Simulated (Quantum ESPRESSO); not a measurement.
**DySb under changes of volume**

One of the cells (29.119 Å³/atom); the others are scaled copies at fixed shape and fractional positions:

```
CELL_PARAMETERS angstrom
0.00000 3.07650 3.07650
3.07650 0.00000 3.07650
3.07650 3.07650 0.00000
ATOMIC_POSITIONS crystal
Dy 0.00000 0.00000 0.00000
Sb 0.50000 0.50000 0.50000
```

- Program: Quantum ESPRESSO 7.5
- Functional: PBE
- Potentials or basis: SSSP 1.3 efficiency PBE
- Cutoff: 748 eV
- Density cutoff: 5987 eV
- k mesh: 8 × 8 × 8
- Occupations: fermi-dirac, width 0.05 eV
- Spin: collinear spin, ferromagnetic start
- Starting moments: [5.0, 0.0] μB

```csv
volume (Å³/atom),energy over the lowest point (meV/atom),pressure (GPa),moment (μB per cell)
27.372,?,?,?
27.954,40.14,5.3,4.89
28.536,23.23,4.0,4.88
29.119,11.18,2.6,4.88
29.701,3.58,1.5,4.87
30.283,0.00,0.4,4.86
30.866,0.10,-0.5,4.86
```

Question: What does the run at 27.372 Å³/atom give?

Answer: Energy over the lowest point 62.34 meV/atom; pressure 6.9 GPa; moment 4.89 μB per cell.

Worked out: A Birch-Murnaghan fit of order 3 (a polynomial in V^(-2/3)) to the other rows has its minimum at 30.56 Å³/atom with B0 = V·E''(V) = 51 GPa and B' = 3.9. It gives 62.41 meV/atom at 27.372 Å³/atom, against the run's 62.34, and -dE/dV = 6.9 GPa, against 6.9. A straight line through the other rows of the moment, of slope -0.0108 μB per Å³/atom, extrapolates to 4.90 μB, against the run's 4.89.

Energies are extrapolated to zero smearing.

Caveats: the magnetic or orbital state may not be the lowest; without U or exact exchange the f levels are misplaced, which can close gaps and shift moments and volumes.

Cost: 7 timed runs behind this (PBE single point; inputs of 2 atoms) took 1.9 to 2.4 min of wall time each (median 2.1 min), on 2 MPI ranks of Arm Neoverse V1. Launch command: `OMP_NUM_THREADS=1 mpirun -n 2 pw.x -nk 2 -in pw.in > pw.out`. The hosts were shared, so the times are rough.
